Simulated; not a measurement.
Input file:

```yaml
crystal:
  lattice:
    - [3.8550366, 0.0, 0.0]
    - [0.0, 3.8550366, 0.0]
    - [0.0, 0.0, 3.8550366]
  atoms:
    - { symbol: Ni, position: [0.0, 0.0, 0.0], spin: 0.66 }
    - { symbol: Pt, position: [0.0, 0.5, 0.5], spin: 0.14 }
    - { symbol: Pt, position: [0.5, 0.0, 0.5], spin: 0.14 }
    - { symbol: Pt, position: [0.5, 0.5, 0.0], spin: 0.14 }
basis:
  ecutwfc: 420
kpoints:
  mp_grid: { grid: [12, 12, 12] }
hamiltonian:
  xc: pbesol
scf:
  occupations: { method: gaussian, width: 0.1 }
output:
  forces: true
  stress: true
  eigenvalues: true
  populations: true
magnetization:
  spin_polarized: true
relax:
  adjacent_minimum: "off"
  f_tol: 0.005
  max_steps: 80
  cell: { stress_tol: 0.05 }
```

Launched with
```bash
dft run input.yaml --threads 1 --pin off --max-ram 2560MiB --backend cpu --events-out ev --progress --plain --runs-dir out
```

Computed with DFT PBEsol, scalar-relativistic, plane waves, PAW.

Part of what the program printed, abridged:

```
Pseudopotentials: kind: paw
Pseudopotential: Ni, paw, valence charge 18, recommended cutoff 420 eV (normal)
Pseudopotential: Pt, paw, valence charge 18, recommended cutoff 420 eV (normal)
Functional definition: PBEsol
Crystal: 4 atoms, lattice volume = 57.291 Å³
Basis set: ecut = 420 eV, 1141 PW (Γ), exchange–correlation on 54×54×54 points (8 copies of the dense FFT grid, shifted against one another)
Bands: 44, of which v1, the nominal top of the filled ones, is band 36 counted from 1 (35 counted from 0)
Symmetry: 48 space group operations
Space group: Pm-3m (ITA 221), of the structure as read, at distance tolerance 3.9e-5 Å
Magnetic group: BNS 221.92 (UNI 1594), of the structure as read, at distance tolerance 3.9e-5 Å
k-points: 84 of 1728
Initial density: superposition of atomic densities (chi_scale 0.1, normalization cell)
Starting moments: Σ|m| = 1.08 μB on 4 of 4 sites
Initial wavefunctions: pseudopotential atomic-orbital guess
Functional: x = pbesol(κ = 0.804, μ = 0.12345679), c = pbesol(β = 0.046)
SCF iter   1: F=—  HF=-42955.793955 eV  |F-HF|=—  |Δ(HF+E_count)|=         —  Δρ=4.79e-2 (↑4.79e-2 ↓4.62e-2) dr2=5.72e0  dr2_m=2.63e-2  M=0.989 μB ∫|m|=1.020 μB  β_m=0.30  ethr=3.10e-3  ⟨swp⟩=5.6  Hψ=23598  notcnv=0  defer=60
Mixer restart at iter 1: flushing history
spin=Collinear: Kerker preconditioning applied to the charge; magnetization (m = ρ↑ − ρ↓) channel mixes plain (no charge-response kernel on spin).
SCF iter   2: F=—  HF=-42956.216202 eV  |F-HF|=—  |Δ(HF+E_count)|=   4.22e-1  Δρ=3.45e-2 (↑3.45e-2 ↓3.42e-2) dr2=3.33e0  dr2_m=7.81e-3  M=0.961 μB ∫|m|=1.003 μB  β_m=0.65  ethr=3.10e-3  ⟨swp⟩=2.0  Hψ=9579  notcnv=0  defer=382
SCF iter   3: F=—  HF=-42956.692677 eV  |F-HF|=—  |Δ(HF+E_count)|=   4.76e-1  Δρ=9.20e-3 (↑7.83e-3 ↓9.20e-3) dr2=2.19e-1  dr2_m=5.97e-3  M=0.872 μB ∫|m|=0.951 μB  β_m=0.82  ethr=3.10e-3  ⟨swp⟩=2.9  Hψ=12157  notcnv=0  defer=383
SCF iter   4: F=—  HF=-42956.644675 eV  |F-HF|=—  |Δ(HF+E_count)|=         —  Δρ=1.54e-2 (↑4.02e-3 ↓1.54e-2) dr2=1.19e-1  dr2_m=2.11e-2  M=1.007 μB ∫|m|=1.085 μB  β_m=0.82  ethr=3.04e-4  ⟨swp⟩=2.9  Hψ=14201  notcnv=0  defer=380
Mixer restart at iter 4: flushing history
SCF iter   5: F=—  HF=-42956.716286 eV  |F-HF|=—  |Δ(HF+E_count)|=   7.16e-2  Δρ=1.19e-2 (↑9.55e-3 ↓1.19e-2) dr2=1.41e-1  dr2_m=1.01e-3  M=0.931 μB ∫|m|=1.013 μB  β_m=0.63  ethr=1.65e-4  ⟨swp⟩=2.0  Hψ=14404  notcnv=0  defer=380
SCF iter   6: F=—  HF=-42956.667766 eV  |F-HF|=—  |Δ(HF+E_count)|=   4.85e-2  Δρ=1.01e-2 (↑1.95e-3 ↓1.01e-2) dr2=5.68e-2  dr2_m=1.07e-2  M=1.047 μB ∫|m|=1.130 μB  β_m=0.51  ethr=1.65e-4  ⟨swp⟩=2.0  Hψ=15738  notcnv=0  defer=374
SCF iter   7: F=—  HF=-42956.668796 eV  |F-HF|=—  |Δ(HF+E_count)|=   1.03e-3  Δρ=2.69e-3 (↑4.33e-4 ↓2.69e-3) dr2=4.29e-3  dr2_m=8.22e-4  M=1.030 μB ∫|m|=1.115 μB  β_m=0.67  ethr=7.89e-5  ⟨swp⟩=2.0  Hψ=8971  notcnv=0  defer=374
SCF iter   8: F=—  HF=-42956.668528 eV  |F-HF|=—  |Δ(HF+E_count)|=   2.69e-4  Δρ=3.64e-4 (↑9.33e-5 ↓3.64e-4) dr2=9.85e-5  dr2_m=1.47e-5  M=1.019 μB ∫|m|=1.106 μB  β_m=0.80  ethr=5.96e-6  ⟨swp⟩=1.8  Hψ=8478  notcnv=0  defer=374
SCF iter   9: F=—  HF=-42956.668520 eV  |F-HF|=—  |Δ(HF+E_count)|=   7.35e-6  Δρ=1.02e-4 (↑7.60e-5 ↓1.02e-4) dr2=3.51e-6  dr2_m=3.61e-6  M=1.018 μB ∫|m|=1.105 μB  β_m=0.90  ethr=1.37e-7  ⟨swp⟩=1.9  Hψ=8604  notcnv=0  defer=374
SCF iter  10: F=—  HF=-42956.668520 eV  |F-HF|=—  |Δ(HF+E_count)|=   1.48e-7  Δρ=5.38e-5 (↑1.08e-5 ↓5.38e-5) dr2=2.01e-6  dr2_m=4.07e-7  M=1.018 μB ∫|m|=1.105 μB  β_m=0.82  ethr=4.87e-9  ⟨swp⟩=2.0  Hψ=10546  notcnv=0  defer=374
SCF iter  11: F=—  HF=-42956.668520 eV  |F-HF|=—  |Δ(HF+E_count)|=   2.27e-7  Δρ=1.95e-5 (↑8.98e-6 ↓1.95e-5) dr2=1.83e-7  dr2_m=9.34e-8  M=1.018 μB ∫|m|=1.105 μB  β_m=0.91  ethr=2.79e-9  ⟨swp⟩=1.0  Hψ=7392  notcnv=0  defer=374
SCF iter  12: F=—  HF=-42956.668520 eV  |F-HF|=—  |Δ(HF+E_count)|=   2.32e-8  Δρ=7.26e-6 (↑4.22e-6 ↓7.26e-6) dr2=1.02e-8  dr2_m=1.66e-8  M=1.018 μB ∫|m|=1.105 μB  β_m=0.96  ethr=2.54e-10  ⟨swp⟩=1.0  Hψ=7399  notcnv=0  defer=374
SCF iter  13: F=—  HF=-42956.668520 eV  |F-HF|=—  |Δ(HF+E_count)|=  7.93e-10  Δρ=5.12e-6 (↑1.09e-6 ↓5.12e-6) dr2=1.45e-8  dr2_m=3.75e-9  M=1.018 μB ∫|m|=1.105 μB  β_m=0.98  ethr=1.42e-11  ⟨swp⟩=7.7  Hψ=24810  notcnv=0
SCF iter  14: F=-42956.668520 eV  HF=-42956.668520 eV  |F-HF|=2.84e-10  |Δ(HF+E_count)|=  4.29e-10  Δρ=6.51e-7 (↑1.58e-7 ↓6.51e-7) dr2=2.90e-10  dr2_m=4.97e-11  M=1.018 μB ∫|m|=1.105 μB  ethr=1.42e-11  ⟨swp⟩=2.0  Hψ=13872  notcnv=0
SCF 1 converged in 14 iterations: F = -42956.668520 eV  dr2 = 2.90e-10
relax step   1: F+E_penalty+E_count = -42956.66852002 eV  Δ(F+E_penalty+E_count) = +0.000e0 eV  max|allowed force component| = 5.147e-29 eV/Å  Δτ_max = 0.0000 Å  P = -6.134 GPa  Ω = 57.291 Å³  (14 SCF iters, dr2 threshold 1.00e-7 eV, accepted)
Crystal: 4 atoms, lattice volume = 54.399 Å³
Basis set: ecut = 420 eV, 1045 PW (Γ), exchange–correlation on 54×54×54 points (8 copies of the dense FFT grid, shifted against one another)
Initial density: handed on by an earlier stage of this run
Starting moments: Σ|m| = 1.08 μB on 4 of 4 sites; this step starts from the density that it was given
Initial wavefunctions: those handed on with the density
SCF iter   1: F=—  HF=-42956.660203 eV  |F-HF|=—  |Δ(HF+E_count)|=         —  Δρ=6.80e-3 (↑4.57e-3 ↓6.80e-3) dr2=4.57e-2  dr2_m=1.00e-2  M=0.914 μB ∫|m|=0.990 μB  β_m=0.30  ethr=6.33e-5  ⟨swp⟩=1.5  Hψ=31633  notcnv=0
spin=Collinear: Kerker preconditioning applied to the charge; magnetization (m = ρ↑ − ρ↓) channel mixes plain (no charge-response kernel on spin).
SCF iter   2: F=—  HF=-42956.660985 eV  |F-HF|=—  |Δ(HF+E_count)|=   7.82e-4  Δρ=3.98e-3 (↑3.76e-3 ↓3.98e-3) dr2=2.10e-2  dr2_m=4.64e-3  M=0.919 μB ∫|m|=0.994 μB  β_m=0.56  ethr=6.33e-5  ⟨swp⟩=1.6  Hψ=7555  notcnv=0
SCF iter   3: F=—  HF=-42956.660639 eV  |F-HF|=—  |Δ(HF+E_count)|=   3.46e-4  Δρ=3.93e-3 (↑1.25e-3 ↓3.93e-3) dr2=1.54e-2  dr2_m=1.08e-3  M=0.903 μB ∫|m|=0.977 μB  β_m=0.48  ethr=2.92e-5  ⟨swp⟩=2.2  Hψ=10373  notcnv=0
SCF iter   4: F=—  HF=-42956.658584 eV  |F-HF|=—  |Δ(HF+E_count)|=   2.05e-3  Δρ=1.05e-3 (↑7.94e-4 ↓1.05e-3) dr2=9.70e-4  dr2_m=1.16e-4  M=0.922 μB ∫|m|=0.994 μB  β_m=0.74  ethr=2.14e-5  ⟨swp⟩=2.0  Hψ=9134  notcnv=0  defer=1
SCF iter   5: F=—  HF=-42956.659187 eV  |F-HF|=—  |Δ(HF+E_count)|=   6.03e-4  Δρ=1.18e-3 (↑2.67e-4 ↓1.18e-3) dr2=5.48e-4  dr2_m=1.46e-4  M=0.935 μB ∫|m|=1.008 μB  β_m=0.87  ethr=1.35e-6  ⟨swp⟩=2.1  Hψ=12668  notcnv=0
SCF iter   6: F=—  HF=-42956.659342 eV  |F-HF|=—  |Δ(HF+E_count)|=   1.55e-4  Δρ=2.00e-4 (↑6.95e-5 ↓2.00e-4) dr2=1.97e-5  dr2_m=5.33e-6  M=0.938 μB ∫|m|=1.012 μB  β_m=0.89  ethr=7.61e-7  ⟨swp⟩=2.0  Hψ=10655  notcnv=0
SCF iter   7: F=—  HF=-42956.659343 eV  |F-HF|=—  |Δ(HF+E_count)|=   5.14e-7  Δρ=2.28e-4 (↑6.19e-5 ↓2.28e-4) dr2=3.36e-5  dr2_m=3.92e-6  M=0.936 μB ∫|m|=1.010 μB  β_m=0.89  ethr=2.74e-8  ⟨swp⟩=2.0  Hψ=13511  notcnv=0
SCF iter   8: F=—  HF=-42956.659343 eV  |F-HF|=—  |Δ(HF+E_count)|=   5.06e-7  Δρ=1.88e-5 (↑1.88e-5 ↓1.04e-5) dr2=1.14e-7  dr2_m=8.42e-8  M=0.936 μB ∫|m|=1.011 μB  β_m=0.95  ethr=2.74e-8  ⟨swp⟩=2.0  Hψ=8862  notcnv=0
SCF iter   9: F=—  HF=-42956.659343 eV  |F-HF|=—  |Δ(HF+E_count)|=   3.04e-9  Δρ=2.38e-5 (↑5.89e-6 ↓2.38e-5) dr2=4.31e-7  dr2_m=5.02e-8  M=0.936 μB ∫|m|=1.011 μB  β_m=0.96  ethr=1.58e-10  ⟨swp⟩=2.0  Hψ=10968  notcnv=0
   ...
SCF iter   3: F=—  HF=-42956.696122 eV  |F-HF|=—  |Δ(HF+E_count)|=   1.31e-4  Δρ=2.11e-3 (↑7.13e-4 ↓2.11e-3) dr2=4.92e-3  dr2_m=3.13e-4  M=0.999 μB ∫|m|=1.081 μB  β_m=0.48  ethr=9.81e-6  ⟨swp⟩=2.3  Hψ=10445  notcnv=0
SCF iter   4: F=—  HF=-42956.695545 eV  |F-HF|=—  |Δ(HF+E_count)|=   5.76e-4  Δρ=5.26e-4 (↑4.51e-4 ↓5.26e-4) dr2=3.42e-4  dr2_m=1.98e-5  M=0.990 μB ∫|m|=1.072 μB  β_m=0.74  ethr=6.84e-6  ⟨swp⟩=2.0  Hψ=8570  notcnv=0
SCF iter   5: F=—  HF=-42956.695738 eV  |F-HF|=—  |Δ(HF+E_count)|=   1.93e-4  Δρ=8.05e-4 (↑1.54e-4 ↓8.05e-4) dr2=2.34e-4  dr2_m=8.84e-5  M=0.980 μB ∫|m|=1.062 μB  β_m=0.87  ethr=4.75e-7  ⟨swp⟩=2.2  Hψ=12755  notcnv=0
SCF iter   6: F=—  HF=-42956.695782 eV  |F-HF|=—  |Δ(HF+E_count)|=   4.39e-5  Δρ=7.78e-5 (↑7.78e-5 ↓7.76e-5) dr2=8.31e-6  dr2_m=1.11e-8  M=0.980 μB ∫|m|=1.061 μB  β_m=0.85  ethr=3.25e-7  ⟨swp⟩=2.0  Hψ=8783  notcnv=0
SCF iter   7: F=—  HF=-42956.695783 eV  |F-HF|=—  |Δ(HF+E_count)|=   1.44e-6  Δρ=1.10e-4 (↑2.74e-5 ↓1.10e-4) dr2=7.38e-6  dr2_m=1.06e-6  M=0.980 μB ∫|m|=1.061 μB  β_m=0.92  ethr=1.15e-8  ⟨swp⟩=2.0  Hψ=13469  notcnv=0
SCF iter   8: F=—  HF=-42956.695784 eV  |F-HF|=—  |Δ(HF+E_count)|=   9.71e-7  Δρ=5.25e-5 (↑2.11e-5 ↓5.25e-5) dr2=2.28e-6  dr2_m=1.41e-7  M=0.980 μB ∫|m|=1.061 μB  β_m=0.96  ethr=1.03e-8  ⟨swp⟩=1.5  Hψ=7612  notcnv=0
SCF iter   9: F=—  HF=-42956.695784 eV  |F-HF|=—  |Δ(HF+E_count)|=   1.64e-7  Δρ=3.32e-6 (↑3.32e-6 ↓2.62e-6) dr2=3.14e-9  dr2_m=3.85e-9  M=0.980 μB ∫|m|=1.061 μB  β_m=0.98  ethr=3.17e-9  ⟨swp⟩=2.0  Hψ=8258  notcnv=0
SCF iter  10: F=—  HF=-42956.695784 eV  |F-HF|=—  |Δ(HF+E_count)|=   2.29e-9  Δρ=2.21e-6 (↑5.50e-7 ↓2.21e-6) dr2=3.25e-9  dr2_m=5.41e-10  M=0.980 μB ∫|m|=1.061 μB  β_m=0.99  ethr=4.36e-12  ⟨swp⟩=2.0  Hψ=13507  notcnv=0
SCF iter  11: F=—  HF=-42956.695784 eV  |F-HF|=—  |Δ(HF+E_count)|=  1.31e-10  Δρ=4.59e-7 (↑2.21e-7 ↓4.59e-7) dr2=2.34e-10  dr2_m=1.13e-11  M=0.980 μB ∫|m|=1.061 μB  β_m=1.00  ethr=4.36e-12  ⟨swp⟩=2.0  Hψ=8204  notcnv=0
SCF iter  12: F=—  HF=-42956.695784 eV  |F-HF|=—  |Δ(HF+E_count)|=  2.18e-11  Δρ=1.62e-8 (↑1.62e-8 ↓1.54e-8) dr2=4.12e-13  dr2_m=2.59e-14  M=0.980 μB ∫|m|=1.061 μB  β_m=0.99  ethr=1.00e-12  ⟨swp⟩=1.5  Hψ=7555  notcnv=0
SCF iter  13: F=-42956.695784 eV  HF=-42956.695784 eV  |F-HF|=1.46e-11  |Δ(HF+E_count)|=  7.28e-12  Δρ=1.70e-7 (↑4.76e-8 ↓1.70e-7) dr2=2.39e-11  dr2_m=2.31e-12  M=0.980 μB ∫|m|=1.061 μB  ethr=1.00e-12  ⟨swp⟩=2.1  Hψ=21485  notcnv=0
SCF 3 converged in 13 iterations: F = -42956.695784 eV  dr2 = 2.39e-11
relax step   3: F+E_penalty+E_count = -42956.69578395 eV  Δ(F+E_penalty+E_count) = -2.726e-2 eV  max|allowed force component| = 1.254e-29 eV/Å  Δτ_max = 0.0000 Å  P = -0.387 GPa  Ω = 56.003 Å³  energy of the carried Pulay correction = +4.996e-4 eV  (13 SCF iters, accepted)
Crystal: 4 atoms, lattice volume = 55.919 Å³
SCF iter   1: F=—  HF=-42956.695912 eV  |F-HF|=—  |Δ(HF+E_count)|=         —  Δρ=1.28e-4 (↑1.28e-4 ↓8.20e-5) dr2=2.13e-5  dr2_m=1.43e-6  M=0.978 μB ∫|m|=1.059 μB  β_m=0.65  ethr=2.67e-8  ⟨swp⟩=2.0  Hψ=29433  notcnv=0
SCF iter   2: F=—  HF=-42956.695908 eV  |F-HF|=—  |Δ(HF+E_count)|=   3.54e-6  Δρ=6.84e-5 (↑4.86e-5 ↓6.84e-5) dr2=4.98e-6  dr2_m=3.26e-7  M=0.978 μB ∫|m|=1.059 μB  β_m=0.41  ethr=2.67e-8  ⟨swp⟩=2.0  Hψ=11276  notcnv=0
SCF iter   3: F=—  HF=-42956.695909 eV  |F-HF|=—  |Δ(HF+E_count)|=   5.38e-7  Δρ=3.43e-5 (↑3.43e-5 ↓2.91e-5) dr2=2.98e-7  dr2_m=3.40e-7  M=0.978 μB ∫|m|=1.059 μB  β_m=0.63  ethr=6.92e-9  ⟨swp⟩=2.0  Hψ=10646  notcnv=0
SCF iter   4: F=—  HF=-42956.695913 eV  |F-HF|=—  |Δ(HF+E_count)|=   3.76e-6  Δρ=5.66e-5 (↑1.99e-5 ↓5.66e-5) dr2=2.20e-6  dr2_m=1.87e-7  M=0.978 μB ∫|m|=1.058 μB  β_m=0.63  ethr=4.14e-10  ⟨swp⟩=2.0  Hψ=13506  notcnv=0
SCF iter   5: F=—  HF=-42956.695913 eV  |F-HF|=—  |Δ(HF+E_count)|=   4.65e-7  Δρ=2.02e-5 (↑7.74e-6 ↓2.02e-5) dr2=1.09e-7  dr2_m=8.51e-8  M=0.978 μB ∫|m|=1.058 μB  β_m=0.82  ethr=4.14e-10  ⟨swp⟩=2.0  Hψ=13509  notcnv=0
SCF iter   6: F=—  HF=-42956.695914 eV  |F-HF|=—  |Δ(HF+E_count)|=   5.52e-7  Δρ=5.18e-6 (↑5.18e-6 ↓3.59e-6) dr2=3.35e-8  dr2_m=9.92e-10  M=0.977 μB ∫|m|=1.058 μB  β_m=0.73  ethr=1.51e-10  ⟨swp⟩=2.4  Hψ=13613  notcnv=0
SCF iter   7: F=—  HF=-42956.695914 eV  |F-HF|=—  |Δ(HF+E_count)|=   7.91e-8  Δρ=4.62e-6 (↑3.64e-6 ↓4.62e-6) dr2=2.60e-8  dr2_m=1.77e-10  M=0.977 μB ∫|m|=1.058 μB  β_m=0.84  ethr=4.66e-11  ⟨swp⟩=2.2  Hψ=9879  notcnv=0
SCF iter   8: F=-42956.695914 eV  HF=-42956.695914 eV  |F-HF|=2.50e-7  |Δ(HF+E_count)|=   1.25e-7  Δρ=1.93e-5 (↑5.22e-6 ↓1.93e-5) dr2=2.75e-7  dr2_m=2.69e-8  M=0.977 μB ∫|m|=1.058 μB  β_m=0.80  ethr=3.61e-11  ⟨swp⟩=1.4  Hψ=20854  notcnv=0
SCF iter   9: F=-42956.695914 eV  HF=-42956.695914 eV  |F-HF|=1.21e-9  |Δ(HF+E_count)|=   1.64e-8  Δρ=1.32e-6 (↑6.39e-7 ↓1.32e-6) dr2=1.47e-9  dr2_m=8.17e-11  M=0.977 μB ∫|m|=1.058 μB  ethr=3.61e-11  ⟨swp⟩=1.1  Hψ=17536  notcnv=0
SCF 4 converged in 9 iterations: F = -42956.695914 eV  dr2 = 1.47e-9
relax step   4: F+E_penalty+E_count = -42956.69591400 eV  Δ(F+E_penalty+E_count) = -1.301e-4 eV  max|allowed force component| = 1.381e-29 eV/Å  Δτ_max = 0.0000 Å  P = +0.021 GPa  Ω = 55.919 Å³  energy of the carried Pulay correction = +5.328e-4 eV  (9 SCF iters, dr2 threshold 3.74e-7 eV, accepted)
Initial wavefunctions: pseudopotential atomic-orbital guess (no wavefunctions were taken with the density)
SCF iter   1: F=—  HF=-42956.695332 eV  |F-HF|=—  |Δ(HF+E_count)|=         —  Δρ=4.17e-5 (↑3.24e-5 ↓4.17e-5) dr2=1.26e-6  dr2_m=1.42e-7  M=0.978 μB ∫|m|=1.058 μB  β_m=0.65  ethr=1.72e-8  ⟨swp⟩=3.5  Hψ=45845  notcnv=0
SCF iter   2: F=—  HF=-42956.695335 eV  |F-HF|=—  |Δ(HF+E_count)|=   2.96e-6  Δρ=2.03e-5 (↑2.03e-5 ↓1.94e-5) dr2=8.18e-7  dr2_m=9.76e-10  M=0.978 μB ∫|m|=1.058 μB  β_m=0.40  ethr=1.75e-9  ⟨swp⟩=2.0  Hψ=12909  notcnv=0
SCF iter   3: F=—  HF=-42956.695335 eV  |F-HF|=—  |Δ(HF+E_count)|=   1.67e-7  Δρ=1.44e-5 (↑1.12e-5 ↓1.44e-5) dr2=1.32e-7  dr2_m=3.64e-9  M=0.978 μB ∫|m|=1.058 μB  β_m=0.43  ethr=1.14e-9  ⟨swp⟩=2.0  Hψ=10622  notcnv=0
SCF iter   4: F=—  HF=-42956.695335 eV  |F-HF|=—  |Δ(HF+E_count)|=   9.76e-8  Δρ=8.39e-6 (↑5.45e-6 ↓8.39e-6) dr2=6.08e-8  dr2_m=2.45e-9  M=0.978 μB ∫|m|=1.058 μB  β_m=0.41  ethr=1.84e-10  ⟨swp⟩=2.1  Hψ=12023  notcnv=0
SCF iter   5: F=—  HF=-42956.695335 eV  |F-HF|=—  |Δ(HF+E_count)|=   7.16e-8  Δρ=6.70e-6 (↑2.95e-6 ↓6.70e-6) dr2=3.14e-8  dr2_m=4.60e-9  M=0.977 μB ∫|m|=1.058 μB  β_m=0.70  ethr=8.44e-11  ⟨swp⟩=2.0  Hψ=8431  notcnv=0
SCF iter   6: F=—  HF=-42956.695335 eV  |F-HF|=—  |Δ(HF+E_count)|=   1.02e-7  Δρ=2.07e-6 (↑8.26e-7 ↓2.07e-6) dr2=1.54e-9  dr2_m=8.70e-10  M=0.977 μB ∫|m|=1.058 μB  β_m=0.74  ethr=4.36e-11  ⟨swp⟩=2.0  Hψ=12848  notcnv=0
SCF iter   7: F=—  HF=-42956.695335 eV  |F-HF|=—  |Δ(HF+E_count)|=   3.86e-9  Δρ=4.88e-7 (↑3.67e-7 ↓4.88e-7) dr2=4.21e-10  dr2_m=4.56e-12  M=0.977 μB ∫|m|=1.058 μB  β_m=0.75  ethr=2.14e-12  ⟨swp⟩=2.5  Hψ=13668  notcnv=0
SCF iter   8: F=—  HF=-42956.695335 eV  |F-HF|=—  |Δ(HF+E_count)|=  7.35e-10  Δρ=1.84e-7 (↑1.49e-7 ↓1.84e-7) dr2=8.03e-11  dr2_m=1.60e-12  M=0.977 μB ∫|m|=1.058 μB  β_m=0.84  ethr=1.00e-12  ⟨swp⟩=2.0  Hψ=10459  notcnv=0
SCF iter   9: F=—  HF=-42956.695335 eV  |F-HF|=—  |Δ(HF+E_count)|=  2.40e-10  Δρ=1.38e-7 (↑2.27e-8 ↓1.38e-7) dr2=1.06e-11  dr2_m=1.91e-12  M=0.977 μB ∫|m|=1.058 μB  β_m=0.89  ethr=1.00e-12  ⟨swp⟩=2.0  Hψ=10344  notcnv=0
SCF iter  10: F=—  HF=-42956.695335 eV  |F-HF|=—  |Δ(HF+E_count)|=  2.18e-11  Δρ=7.91e-8 (↑1.41e-8 ↓7.91e-8) dr2=3.75e-12  dr2_m=5.82e-13  M=0.977 μB ∫|m|=1.058 μB  β_m=0.94  ethr=1.00e-12  ⟨swp⟩=1.0  Hψ=7392  notcnv=0
SCF iter  11: F=—  HF=-42956.695335 eV  |F-HF|=—  |Δ(HF+E_count)|=  2.91e-11  Δρ=1.01e-8 (↑2.12e-9 ↓1.01e-8) dr2=6.53e-14  dr2_m=8.83e-15  M=0.977 μB ∫|m|=1.058 μB  β_m=0.95  ethr=1.00e-12  ⟨swp⟩=1.0  Hψ=7392  notcnv=0
SCF iter  12: F=-42956.695335 eV  HF=-42956.695335 eV  |F-HF|=0.00e0  |Δ(HF+E_count)|=  7.28e-12  Δρ=1.43e-8 (↑4.75e-9 ↓1.43e-8) dr2=1.76e-13  dr2_m=1.46e-14  M=0.977 μB ∫|m|=1.058 μB  ethr=1.00e-12  ⟨swp⟩=2.0  Hψ=16350  notcnv=0
SCF 5 converged in 12 iterations: F = -42956.695335 eV  dr2 = 1.76e-13
SCF converged after 12 iterations
Magnetization: 0.9774 μB (36.4887 up, 35.5113 down)
Absolute magnetization: 1.0585 μB (∫|ρ↑−ρ↓|, with the PAW one-centre terms)
Spin contamination: 0.0226 ħ² per cell (⟨S²⟩ above its minimum at these occupations)
Per-site moments (μB) at R_I (Å): [(0.64017735, 1.11539379), (0.12431673, 1.11539379), (0.12431673, 1.11539379), (0.12431673, 1.11539379)]
Free energy (F): -42956.695335 eV
Harris-Foulkes:  -42956.695335 eV  (|F-HF|=0.00e0)
Internal energy: -42956.663098 eV  (E = F + TS)
E sigma→0 (E₀):  -42956.679217 eV
Entropy (-TS):   -0.032237 eV (-8.059 meV/atom)
Fermi energy:    22.374893 eV
--- Per-component energies (eV) ---
  E_band       = -652.691663
  E_kinetic    = 2197.429514
  E_local      = -7927.105288  (includes V_loc(G=0)·N_el)
  E_nonlocal   = 1248.442663
  E_hartree    = 3124.067412
  E_xc         = -866.195665
  E_vxc        = -1017.477654  (∫ρ·V_xc dr)
  E_paw        = -29546.841283  (= ΣΔE_a)
  E_vpaw       = -1402.116766  (= ΣTr[D̂ρ^β])
  E_aug_tail   = 0.001023  (compensation charges beyond the density's cutoff)
  E_ewald      = -11187.519707
  E_core_change = 1.058232  (= ΣΔE_core)
  E_smearing   = -0.032237  (= −TS)
--- Forces (eV/Å), atoms counted from 1 ---
  atom   1  Ni     0.00000000     0.00000000     0.00000000
  atom   2  Pt     0.00000000     0.00000000     0.00000000
  atom   3  Pt     0.00000000     0.00000000     0.00000000
  atom   4  Pt     0.00000000     0.00000000     0.00000000
--- Stress (GPa, compression-positive) ---
        0.032696       0.000000       0.000000
        0.000000       0.032696       0.000000
        0.000000       0.000000       0.032696
  P = ⅓ Tr σ = 0.0327 GPa (0.327 kbar)
--- Band table (eV; the first three rows and the last of 168) ---
  k-point 0 ↑: bands = ["-80.6898", "-76.3451", "-76.2971", "-76.2971", "-41.2328", "-41.2328", "-41.2328", "-30.7419", "-30.7419", "-30.7419", "-30.4447", "-30.4447", "-30.4447", "-30.3220", "-30.3220", "-30.3220", "12.1202", "14.8108", "15.8988", "15.8988", "15.8988", "15.9359", "15.9359", "19.1106", "19.1106", "19.1106", "20.9181", "20.9181", "22.0412", "22.0412", "22.0893", "22.0893", "22.0893", "22.6458", "23.1109", "23.1109", "23.1109", "24.1482", "24.1482", "24.1482", "31.3856", "31.3856", "32.1225", "33.4179"]
  k-point 1 ↑: bands = ["-80.6898", "-76.3443", "-76.2979", "-76.2971", "-41.2328", "-41.2328", "-41.2328", "-30.7380", "-30.7380", "-30.7353", "-30.4459", "-30.4459", "-30.4451", "-30.3296", "-30.3249", "-30.3249", "12.2151", "14.8745", "15.9304", "15.9553", "15.9553", "15.9566", "16.0140", "19.0590", "19.1389", "19.1389", "20.8616", "20.9373", "21.8493", "21.8493", "21.9558", "22.0110", "22.0876", "22.5566", "22.6722", "22.6722", "23.1111", "23.6977", "24.7845", "24.7845", "31.3406", "31.3470", "32.3978", "33.4953"]
  k-point 2 ↑: bands = ["-80.6898", "-76.3422", "-76.3000", "-76.2971", "-41.2328", "-41.2327", "-41.2327", "-30.7270", "-30.7270", "-30.7160", "-30.4494", "-30.4494", "-30.4460", "-30.3516", "-30.3330", "-30.3330", "12.4948", "15.0575", "16.0094", "16.0219", "16.1234", "16.1234", "16.2420", "18.9132", "19.2190", "19.2190", "20.6894", "20.9939", "21.1869", "21.1869", "21.7231", "21.9030", "22.0832", "22.1902", "22.1902", "22.3160", "22.6506", "23.1118", "25.8311", "25.8311", "30.8571", "31.2147", "33.5279", "33.5279"]
  k-point 83 ↓: bands = ["-79.9188", "-76.2396", "-76.2396", "-76.2396", "-40.4819", "-40.4819", "-40.4819", "-30.8422", "-30.5616", "-30.5616", "-30.5616", "-30.3067", "-30.3067", "-30.2061", "-30.2061", "-30.2061", "15.2355", "15.2848", "15.2848", "15.2848", "18.3444", "18.3444", "18.3444", "19.2435", "19.2435", "19.2435", "19.9137", "19.9137", "21.7826", "21.7826", "21.7826", "21.8500", "22.3973", "22.3973", "22.3973", "22.4501", "22.4501", "22.7157", "22.7157", "22.7157", "28.2110", "28.2110", "28.2110", "29.3413"]
--- Relaxed structure (4 steps of the walk, 3 accepted, 1 SCFs on fresh bases) ---
  F+E_penalty+E_count = -42956.69533528 eV   max|allowed force component| = 1.913e-29 eV/Å   (the final SCF, on the basis selected at the relaxed cell)
  cell:  # Å, volume = 55.9188 Å³
    - [3.82401218, 0.0, 0.0]
    - [0.0, 3.82401218, 0.0]
    - [0.0, 0.0, 3.82401218]
  atoms:
    - { symbol: Ni, position: [0.0, 0.0, 0.0] }
    - { symbol: Pt, position: [0.0, 0.5, 0.5] }
    - { symbol: Pt, position: [0.5, 0.0, 0.5] }
    - { symbol: Pt, position: [0.5, 0.5, 0.0] }
--- Löwdin populations: 4 sites ---
  site symbol q [e]    m [muB]
     0     Ni     17.6000     0.6134
     1     Pt     17.9038     0.1323
     2     Pt     17.9038     0.1323
     3     Pt     17.9038     0.1323
  spilling = 0.009563 (of n_electrons = 72.000000)
```

The relaxation met its thresholds.

It took 5.5 min on 1 thread of AMD EPYC (Zen 3), with other jobs on the host, peak memory 0.61 GiB.

Spin-orbit coupling is left out, which matters for the bands of heavy elements.